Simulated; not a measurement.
The system is ZnCu2SnS4.

```xyz
8
Lattice="-2.6985 2.6985 5.3956 2.6985 -2.6985 5.3956 2.6985 2.6985 -5.3956" Properties=species:S:1:pos:R:3 pbc="T T T"
Sn    0.0000    0.0000    5.3956
Zn    0.0000    0.0000    0.0000
Cu    0.0000    2.6985    2.6978
Cu    2.6985    0.0000    2.6978
S     1.3063    1.3063   -1.4380
S     1.3922    1.3922    3.9576
S     1.3922   -1.3922    6.8336
S    -1.3922    1.3922    6.8336
```

The cell is a database's computed one.

* Program: an electronic-structure code
* Task: relaxation of cell and atoms
* Functional: PBEsol
* Dispersion: D4
* Potentials or basis: built-in PAW
* Cutoff: 420 eV (not typed: the program's choice for these potentials)
* k mesh: 7 × 7 × 7
* Occupations: fermi-dirac, width 0.05 eV
* Spin: no spin polarisation

At the start: volume 19.64 Å³/atom.

Q: Where does the relaxation end?

A: It ends after 5 steps and the volume is 19.02 Å³/atom (-3.2 %); space group I-42m (No. 121, to 0.05 Å).

The path:
```
step  energy change (eV)  largest force (eV/Å)  volume (Å³)
   1              0.0000                0.2026       157.16
   2             -0.0382                0.1266       154.31
   3             -0.0493                0.0050       152.03
   4             -0.0493                0.0009       152.19
   5             -0.0476                0.0012       152.19
```

Final structure:
```xyz
8
Lattice="-2.6683 2.6683 5.3440 2.6683 -2.6683 5.3440 2.6683 2.6683 -5.3440" Properties=species:S:1:pos:R:3 pbc="T T T"
Sn    0.0000    0.0000    5.3440
Zn    0.0000    0.0000    0.0000
Cu    0.0000    2.6683    2.6720
Cu    2.6683    0.0000    2.6720
S     1.2822    1.2822   -1.4421
S     1.3861    1.3861    3.9018
S     1.3861   -1.3861    6.7861
S    -1.3861    1.3861    6.7861
```

Caveat: the plane-wave basis is chosen anew once the cell has moved, so the energies of steps on either side of that aren't comparable; the run has no spin polarisation; pairwise dispersion overbinds metals, which lowers pressure and volume; the PAW data sets come from PBE, with cores solved anew for the run's functional, which leaves a small shift of forces and pressure.

The PBEsol+D4 cell relaxation behind this (8 atoms in its input) took 57 s of wall time on 4 threads of Arm Neoverse V1, with a peak memory of 0.7 GiB. Command: `dft run input.yaml --threads 4 --pin off --max-ram 11264MiB --backend cpu --events-out ev --progress --plain --runs-dir out`. The host was shared, and the program was a development build.
